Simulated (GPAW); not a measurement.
A run of GPAW 26.7.0 is set up as follows.

File run.py:

```python
import spglib
from ase import Atoms
from ase.dft.bandgap import bandgap
from ase.io import read, write
from ase.units import GPa
from gpaw import GPAW, PW

atoms = read('AlAs.cif')
cell, positions, numbers = spglib.find_primitive(
    (atoms.cell[:], atoms.get_scaled_positions(), atoms.numbers), symprec=1e-4)
atoms = Atoms(numbers, cell=cell, scaled_positions=positions, pbc=True)

calc = GPAW(mode=PW(500),
            xc='PBE',
            kpts={'size': (7, 7, 7), 'gamma': True},
            occupations={'name': 'fermi-dirac', 'width': 0.01},
            nbands=11,
            convergence={'density': 1e-05, 'energy': 1e-05},
            maxiter=150,
            txt='gpaw.txt')
atoms.calc = calc
energy = atoms.get_potential_energy()
forces = atoms.get_forces()
stress = atoms.get_stress()
calc.write('gs.gpw')
write('result.traj', atoms)
print(f'Energy: {energy:.6f} eV')
print('Forces (eV/A):')
print(forces.round(4))
print('Stress (GPa):', (stress / GPa).round(3))
print('Fermi level:', round(calc.get_fermi_level(), 4), 'eV')
print(f'Gap: {bandgap(calc)[0]:.4f} eV, direct: {bandgap(calc, direct=True)[0]:.4f} eV')
```

The input AlAs.cif:

```cif
data_AlAs
_cell_length_a 5.66080000
_cell_length_b 5.66080000
_cell_length_c 5.66080000
_cell_angle_alpha 90.00000000
_cell_angle_beta 90.00000000
_cell_angle_gamma 90.00000000
_space_group_name_H-M_alt 'F-43m'
_space_group_name_Hall 'F -4 2 3'
_space_group_IT_number 216
loop_
_space_group_symop_operation_xyz
'x,y,z'
'y,-x,-z'
'-x,-y,z'
'-y,x,-z'
'x,-y,-z'
'y,x,z'
'-x,y,-z'
'-y,-x,z'
'z,x,y'
'-z,y,-x'
'z,-x,-y'
'-z,-y,x'
'-z,x,-y'
'z,y,x'
'-z,-x,y'
'z,-y,-x'
'y,z,x'
'-x,-z,y'
'-y,z,-x'
'x,-z,-y'
'-y,-z,x'
'x,z,y'
'y,-z,-x'
'-x,z,-y'
'x,y+1/2,z+1/2'
'y,-x+1/2,-z+1/2'
'-x,-y+1/2,z+1/2'
'-y,x+1/2,-z+1/2'
'x,-y+1/2,-z+1/2'
'y,x+1/2,z+1/2'
'-x,y+1/2,-z+1/2'
'-y,-x+1/2,z+1/2'
'z,x+1/2,y+1/2'
'-z,y+1/2,-x+1/2'
'z,-x+1/2,-y+1/2'
'-z,-y+1/2,x+1/2'
'-z,x+1/2,-y+1/2'
'z,y+1/2,x+1/2'
'-z,-x+1/2,y+1/2'
'z,-y+1/2,-x+1/2'
'y,z+1/2,x+1/2'
'-x,-z+1/2,y+1/2'
'-y,z+1/2,-x+1/2'
'x,-z+1/2,-y+1/2'
'-y,-z+1/2,x+1/2'
'x,z+1/2,y+1/2'
'y,-z+1/2,-x+1/2'
'-x,z+1/2,-y+1/2'
'x+1/2,y,z+1/2'
'y+1/2,-x,-z+1/2'
'-x+1/2,-y,z+1/2'
'-y+1/2,x,-z+1/2'
'x+1/2,-y,-z+1/2'
'y+1/2,x,z+1/2'
'-x+1/2,y,-z+1/2'
'-y+1/2,-x,z+1/2'
'z+1/2,x,y+1/2'
'-z+1/2,y,-x+1/2'
'z+1/2,-x,-y+1/2'
'-z+1/2,-y,x+1/2'
'-z+1/2,x,-y+1/2'
'z+1/2,y,x+1/2'
'-z+1/2,-x,y+1/2'
'z+1/2,-y,-x+1/2'
'y+1/2,z,x+1/2'
'-x+1/2,-z,y+1/2'
'-y+1/2,z,-x+1/2'
'x+1/2,-z,-y+1/2'
'-y+1/2,-z,x+1/2'
'x+1/2,z,y+1/2'
'y+1/2,-z,-x+1/2'
'-x+1/2,z,-y+1/2'
'x+1/2,y+1/2,z'
'y+1/2,-x+1/2,-z'
'-x+1/2,-y+1/2,z'
'-y+1/2,x+1/2,-z'
'x+1/2,-y+1/2,-z'
'y+1/2,x+1/2,z'
'-x+1/2,y+1/2,-z'
'-y+1/2,-x+1/2,z'
'z+1/2,x+1/2,y'
'-z+1/2,y+1/2,-x'
'z+1/2,-x+1/2,-y'
'-z+1/2,-y+1/2,x'
'-z+1/2,x+1/2,-y'
'z+1/2,y+1/2,x'
'-z+1/2,-x+1/2,y'
'z+1/2,-y+1/2,-x'
'y+1/2,z+1/2,x'
'-x+1/2,-z+1/2,y'
'-y+1/2,z+1/2,-x'
'x+1/2,-z+1/2,-y'
'-y+1/2,-z+1/2,x'
'x+1/2,z+1/2,y'
'y+1/2,-z+1/2,-x'
'-x+1/2,z+1/2,-y'
loop_
_atom_site_label
_atom_site_type_symbol
_atom_site_symmetry_multiplicity
_atom_site_Wyckoff_symbol
_atom_site_fract_x
_atom_site_fract_y
_atom_site_fract_z
_atom_site_occupancy
As1 As 4 c 0.2500000000 0.2500000000 0.2500000000 1
Al1 Al 4 a 0.0000000000 0.0000000000 0.0000000000 1
```

Potentials or basis: GPAW PAW data sets (gpaw-data 1.2.1), pw.

Command:

```bash
$ OMP_NUM_THREADS=1 python run.py
```

(1) Estimate the band gap on the k mesh.

(2) What does it give for the pressure?

## Answers

(1) 1.54 eV, indirect (least direct gap 2.06 eV).

(2) 2.9 GPa.

Caveat: the cutoff is short for stress and forces, so pressures can be off by a GPa or more; an odd mesh through Γ misses points on the zone boundary, where band edges often lie.

Run time: the PBE single point behind this (2 atoms in its input) took 7.1 s of wall time on one thread of Arm Neoverse V1. The host was shared with other jobs.
